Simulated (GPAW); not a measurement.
## Te in GPAW: the effect of dispersion

The system is Te.

```
Te
1.0
     2.30590    1.33131    1.69095
    -2.30590    1.33131    1.69095
     0.00000   -2.66263    1.69095
Te
1
Cartesian
  0.0000 0.0000 2.5364
```

This isn't the form of Te at room conditions, which is trigonal, of chains.

Alike in all runs:

```yaml
Program: GPAW 26.7.0
Task: relaxation of cell and atoms
Functional: PBE
Potentials_or_basis: GPAW PAW data sets (gpaw-data 1.2.1)
Cutoff: 600 eV
Basis: pw
k_mesh: 9 × 9 × 9
Occupations: fermi-dirac, width 0.05 eV
Spin: no spin polarisation
```

Each run relaxes the cell or the atoms first.

| dispersion | relaxed volume (Å³/atom) |
| --- | --- |
| none | ? |
| D3(BJ) | 30.95 |
| D4 | 30.91 |

What does the run with dispersion none give?

Relaxed volume 32.63 Å³/atom.

Caveats: the real-space grid changes only in steps as the cell moves; pairwise dispersion overbinds metals, which lowers pressure and volume (some runs).

Wall-clock times: PBE+D4 cell relaxation, 53 s; PBE+D3(BJ) cell relaxation, 55 s; PBE cell relaxation, 2.3 min. They ran on one thread of Arm Neoverse N1. Each time covers all that its run computed. The hosts were shared, so the times are rough.
